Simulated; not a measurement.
YSe: from pressures at one cell to lattice constants

```cif
data_structure
_symmetry_space_group_name_H-M 'Fm-3m'
_symmetry_Int_Tables_number 225
_cell_length_a 5.7500
_cell_length_b 5.7500
_cell_length_c 5.7500
_cell_angle_alpha 90.000
_cell_angle_beta 90.000
_cell_angle_gamma 90.000
_cell_volume 190.11
loop_
_atom_site_label
_atom_site_type_symbol
_atom_site_symmetry_multiplicity
_atom_site_Wyckoff_symbol
_atom_site_fract_x
_atom_site_fract_y
_atom_site_fract_z
_atom_site_occupancy
Y1 Y 4 a 0.00000 0.00000 0.00000 1
Se1 Se 4 b 0.50000 0.00000 0.00000 1
```

The runs use the primitive cell with vectors (0.000, 2.875, 2.875), (2.875, 0.000, 2.875), (2.875, 2.875, 0.000) Å, to which the k mesh refers.

The cell is COD entry 1527462, as deposited and not checked against the literature; nothing was relaxed.

Spin polarisation is left out, and whether a magnetic state lies lower isn't shown here.

All-electron LAPW, scalar-relativistic.

Sampling and basis: a Γ-centred 7×7×7 k mesh, Fermi–Dirac smearing of 0.03 eV, basis error target 0.25 meV/atom, no spin polarisation.

With PBE, a Birch–Murnaghan fit over five volumes gives V0 = 24.03 Å³/atom, B0 = 78.1 GPa and B0′ = 4.38. At the listed cell (23.76 Å³/atom) the functionals give these pressures:

```csv
functional,P (GPa)
PBE,0.89
LDA,-4.63
PBEsol,-2.50
r²SCAN,0.46
```

Problem. Taking the stiffness at this cell, B = B0 + B0′P = 82.0 GPa, to hold for all functionals, estimate each one's zero-pressure volume for this shape.

Solution. Murnaghan's form from the cell, V0 = V (1 − B0′P/B)^(−1/B0′), gives LDA 22.59, PBEsol 23.09, r²SCAN 23.90 Å³/atom, against 24.03 for PBE; in length, LDA -2.0 %, PBEsol -1.3 %, r²SCAN -0.2 % from PBE. Each functional's own stiffness differs, by 20 to 30 % at times, and the shifts of volume are uncertain by as much.

Timing: 8 timed runs behind this (inputs of 2 atoms) took 6.6 to 24 s of wall time each (median 8.8 s), on one thread of Arm Neoverse V1 (where recorded). Launch command of the longest: `dft run input.yaml --threads 1 --pin off --max-ram 2048MiB --backend cpu --events-out ev --progress --plain --runs-dir out`. Some hosts were shared, so the times are rough. The program was a development build.
